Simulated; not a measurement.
## YPd3: the change of pressure with volume per atom

Periodic Kohn-Sham DFT of a crystal at fixed atoms; pressure and stress are positive in compression; the energy is the free energy less that of spherical unpolarised free atoms; site moments are those in the method's own spheres, positive along +z. The results are calculated, by an electronic-structure code.

Cell of the first row (space group Pm-3m, No. 221):
```
cell vectors (Å)
   3.9850     0.0000     0.0000
   0.0000     3.9850     0.0000
   0.0000     0.0000     3.9850
atoms (fractions of the cell vectors)
Y   0.00000  0.00000  0.00000
Pd  0.00000  0.50000  0.50000
Pd  0.50000  0.00000  0.50000
Pd  0.50000  0.50000  0.00000
```

Settings of every row: method all-electron PAW; functional LDA; relativity scalar; k mesh 8x8x8; filling fermi-dirac; smearing width 0.05 eV; nucleus gaussian.

Atom start moment: 0 on all atoms.

```csv
row,volume per atom (Å³),pressure (GPa)
1,15.82,3.9
2,16.157,0.285
3,16.493,-2.915
4,16.662,-4.376
5,16.83,?
6,16.998,-7.045
7,17.167,-8.263
8,17.503,-10.485
9,17.84,-12.446
```

Question: what pressure should row 5 give?

Worked fit of pressure. Take u = (V_r/V)^(2/3) − 1 with V_r = 16.83 Å³ an atom, which is twice the finite (Eulerian) strain; such expansions in the strain, on which the Birch-Murnaghan equation of state is built, carry the rest volume and the bulk modulus. The shown rows have u = 0.04212, 0.02758, 0.01358, 0.00671, -0.0066, -0.01313, -0.0258, -0.03811. Least squares give pressure = −5.752 + 200.063 × u + 664.07 × u² + 631 × u³ GPa; a parabola predicts inner rows, each left out in turn, worse (root mean square 0.011 against 0.0042 GPa). The rows lie off it by 0.000, 0.001, -0.004, 0.003, -0.001, 0.003, -0.003, 0.001. The pressure vanishes at u = 0.0264, or V = 16.19 Å³ an atom, and there the bulk modulus at fixed shape and fractions is B = −V dP/dV = (2/3)(1 + u) dP/du = 162 GPa. The withheld row has u = 0, so the fit gives −5.752 + 200.063 × (0) + 664.07 × (0)² + 631 × (0)³ = -5.752 GPa.

The calculation gave -5.751 GPa. The fit lies 0.001 GPa (0.0061 % of the column's range) below it, one unit of the last digit.

Timing: 9 timed runs behind this (inputs of 4 atoms) took 19 to 41 s of wall time each (median 22 s), on one thread of Arm Neoverse V1. Launch command: `dft run input.yaml --threads 1 --pin off --max-ram 4096MiB --backend cpu --events-out ev --progress --plain --runs-dir out`. The hosts were shared with other jobs. The program was a development build.
